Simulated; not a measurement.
ZnS: strain energy, fitted

ZnS, P6_3mc, a = 3.807 Å, c = 6.245 Å. The compound has several low-lying forms, and this is one of them. The program: r2SCAN, PAW, 500 eV, Γ-centred 6×6×4 mesh on 4 atoms, Gaussian smearing 0.02 eV; no spin polarisation. Series: equal strain along all axes, cell held, atoms relaxed; x is the strain in per cent. y is the free energy over the unstrained cell, V0 = 19.590 Å³/atom.

```
x (%) y (meV/atom)
 -3.0         42.86
 -2.0         18.40
 -1.0          4.44
  0.0          0.00
  1.0          4.18
  2.0             ?
  3.0         35.17
```

**Question.** Fit y = c2 x² + c3 x³ to the other rows, turn c2 into a modulus, and predict the missing energy.

**Answer.** Least squares on the rows shown. y = 4.3330 x² − 0.14202 x³. In eV per unit strain² c2 is 43.33; the stiffness is B for this strain (E = 9/2 B V0 ε², shape held): 2 × 43.33 × 160.2 / (9 × 19.590) = 79 GPa. At x = 2.0 the fit asked for gives 16.20 meV/atom. The run gave 16.16 meV/atom, so the fit is 0.04 meV/atom too high, within twice the rms miss on the fitted rows (0.04 meV/atom).

Run times: 14 of the runs behind this (inputs of 4 atoms) needed 10 to 27 s of wall time each (median 18 s), on one thread of Arm Neoverse V1 or Intel Xeon Platinum 8259CL (Skylake/Cascade Lake). The hosts were shared, and the program was a development build.
